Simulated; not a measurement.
**Ca3BN3: settings compared**

The command:

```bash
dft run input.yaml --threads 1 --pin off --max-ram 2560MiB --backend cpu --events-out ev --progress --plain --runs-dir out
```

Input:

```yaml
crystal:
  lattice:
    - [3.582288, 0.0, 0.0]
    - [0.0, 3.582288, 0.0]
    - [0.0, 0.0, 8.289706]
  atoms:
    - { symbol: "N", position: [0.0, 0.0, 0.3354] }
    - { symbol: "N", position: [0.0, 0.0, 0.6646] }
    - { symbol: Ca, position: [0.5, 0.5, 0.2778] }
    - { symbol: Ca, position: [0.5, 0.5, 0.7222] }
    - { symbol: "N", position: [0.5, 0.5, 0.0] }
    - { symbol: Ca, position: [0.0, 0.0, 0.0] }
    - { symbol: B, position: [0.0, 0.0, 0.5] }
  symmetry: { tolerance: 0.0003 }
kpoints:
  mp_grid: { grid: [5, 5, 2], shift: [0, 0, 0] }
magnetization:
  spin_polarized: false
scf:
  occupations: { method: fermi_dirac }
hamiltonian:
  pseudopotentials: { kind: paw }
  xc: pbe
basis:
  ecutwfc: 420
output:
  forces: true
  stress: true
  eigenvalues: true
```

Origin of the cell: a database entry, scaled a little.

The smearing width isn't typed, so it takes its default of 0.1 eV.

Output of this run (shortened):

```
Pseudopotentials: kind: paw
Pseudopotential: N, paw, valence charge 5, recommended cutoff 420 eV (normal), N.paw
Pseudopotential: Ca, paw, valence charge 10, recommended cutoff 420 eV (normal), Ca.paw
Pseudopotential: B, paw, valence charge 3, recommended cutoff 420 eV (normal), B.paw
Functional definition: PBE
  exchange = pbe_x(kappa = kappa, mu = beta*pi^2/3)
  correlation = pbe_c(beta = beta)
Crystal: 7 atoms, lattice volume = 106.380 Å³
Basis set: ecut = 420 eV, 2087 PW (Γ), exchange–correlation on 48×48×120 points (8 copies of the dense FFT grid, shifted against one another)
Bands: 31, of which v1, the nominal top of the filled ones, is band 24 counted from 1 (23 counted from 0)
Symmetry: 16 space group operations
Space group: P4/mmm (ITA 123), of the structure as read, at distance tolerance 1.4e-3 Å
[… 7 lines left out …]
Initial density: superposition of atomic densities (neutral atoms: chi_scale 0, normalization atom), corrected by the library's trained network
Functional: x = pbe(κ = 0.804, μ = 0.219515), c = pbe(β = 0.066725)
SCF iter   1: F=—  HF=-6765.978237 eV  Δρ=2.19e-3  dr2=3.26e-3
SCF iter   2: F=—  HF=-6765.979389 eV  Δρ=1.14e-3  dr2=8.57e-4
SCF iter   3: F=—  HF=-6765.979800 eV  Δρ=8.56e-4  dr2=1.02e-3
SCF iter   4: F=—  HF=-6765.979636 eV  Δρ=1.37e-4  dr2=1.36e-5
SCF iter   5: F=—  HF=-6765.979521 eV  Δρ=3.88e-5  dr2=1.03e-6
SCF iter   6: F=—  HF=-6765.979522 eV  Δρ=1.60e-5  dr2=2.27e-7
SCF iter   7: F=-6765.979522 eV  HF=-6765.979522 eV  Δρ=5.22e-6  dr2=4.71e-8
SCF 1 converged in 7 iterations: F = -6765.979522 eV  dr2 = 4.71e-8
SCF converged after 7 iterations
Free energy (F): -6765.979522 eV
Harris-Foulkes:  -6765.979522 eV  (|F-HF|=3.13e-8)
Internal energy: -6765.974078 eV  (E = F + TS)
E sigma→0 (E₀):  -6765.976800 eV
Entropy (-TS):   -0.005443 eV (-0.778 meV/atom)
Fermi energy:    8.695404 eV
--- Per-component energies (eV) ---
  E_band       = -361.913023
  E_kinetic    = 1274.682724
  E_local      = -2684.470765  (includes V_loc(G=0)·N_el)
  E_nonlocal   = 340.421501
  E_hartree    = 871.912393
  E_xc         = -626.419124
  E_vxc        = -783.641903  (∫ρ·V_xc dr)
  E_paw        = -3034.809598  (= ΣΔE_a)
  E_vpaw       = -252.728365  (= ΣTr[D̂ρ^β])
  E_aug_tail   = 0.000257  (compensation charges beyond the density's cutoff)
  E_ewald      = -2907.291467
  E_smearing   = -0.005443  (= −TS)
  Σ components = -6765.979522   (vs F -6765.979522, Δ=0.00e0)
--- Forces (eV/Å), atoms counted from 1 ---
  atom   1  N      0.000000     0.000000     0.399028
  atom   2  N      0.000000     0.000000    -0.399028
  atom   3  Ca     0.000000     0.000000    -0.246073
  atom   4  Ca     0.000000     0.000000     0.246073
  atom   5  N      0.000000     0.000000     0.000000
  atom   6  Ca    -0.000000    -0.000000     0.000000
  atom   7  B      0.000000     0.000000     0.000000
  max |Σ_I F_I| component: 0.0 eV/Å
--- Stress (GPa, compression-positive) ---
       -1.456702       0.000000       0.000000
        0.000000      -1.456702       0.000000
        0.000000       0.000000      -4.288139
  P = ⅓ Tr σ = -2.4005 GPa (-24.005 kbar)
```

The same input was run again with these changes:

1. `scf.convergence.dr2_threshold` default → 1.0e-05
2. `kpoints.mp_grid.grid` [5, 5, 2] → [2, 2, 1]
3. `basis.ecutrho_ratio` default → 8; `hamiltonian.xc` pbe → pbesol

```csv
run,end,SCF iterations,P (GPa),max force component (eV/Å),moment (μB),ΔE(σ→0) (meV/atom)
base,converged,7,-2.40,0.399,–,0
1,converged,6,-2.40,0.399,–,0.00
2,converged,7,-1.35,0.373,–,106.26
3,converged,7,-5.25,0.311,–,–
```

Energies are compared only where functional, datasets, charge and starting cell are the same.

Not properties of the system: run 2 (too coarse or loose: `kpoints.mp_grid.grid` = [2, 2, 1]).

Caveats of the base run: the k mesh is coarse if the cell is a metal.

Run 1: the SCF threshold is loose for forces.

The base run took 1.9 s on 1 thread of AMD EPYC 7R13 Processor (Zen 3) (shared host), peak memory 0.47 GiB, from the program's own first density.
